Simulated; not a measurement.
## BiTeBr: the effect of functional

The system is BiTeBr.

```
Bi Te Br
1.0
     4.22165    0.00000    0.00000
    -2.11082    3.65606    0.00000
     0.00000    0.00000    6.66880
Bi Te Br
1 1 1
Direct
  0.00000 0.00000 0.00615
  0.33333 0.66667 0.26093
  0.66667 0.33333 0.73292
```

The cell is a database's computed one.

The cell isn't the ideal one: volume scaled by 0.94.

Alike in all runs:

| Quantity | Value |
| --- | --- |
| Program | unnamed code |
| Task | single point |
| Potentials or basis | all-electron LAPW, scalar-relativistic |
| Cutoff | 205 eV (chosen from the basis error) |
| Basis error allowed | 0.002 eV/atom |
| k mesh | 7 × 7 × 4 |
| Occupations | fermi-dirac, width 0.05 eV |
| Spin | no spin polarisation |

```csv
functional,gap on the mesh (eV),pressure (GPa),largest force (eV/Å)
LDA,1.15,0.3,0.37
PBEsol,1.22,1.6,0.49
r2SCAN,?,?,?
```

Question: What does the run with functional r2SCAN give?

Answer: gap on the mesh 1.58 eV; pressure 3.2 GPa; largest force 0.54 eV/Å.

Caveats: spin-orbit coupling is left out, which as a rule narrows the gap of such compounds by several tenths of an eV; an odd mesh through Γ misses points on the zone boundary, where band edges often lie; this functional lacks dispersion, which binds the layers, so the pressure and a relaxed spacing across them are unreliable (some runs).

Wall time of the runs with 3 atoms in the input: PBEsol single point, 21 s; LDA single point, 22 s; r2SCAN single point, 26 s. They ran on 2 threads of Arm Neoverse V2. Launch command: `dft run input.yaml --threads 2 --pin off --max-ram 6144MiB --backend cpu --events-out ev --progress --plain --runs-dir out`. This isn't a like-for-like benchmark. The hosts were shared with other jobs. The program was a development build.
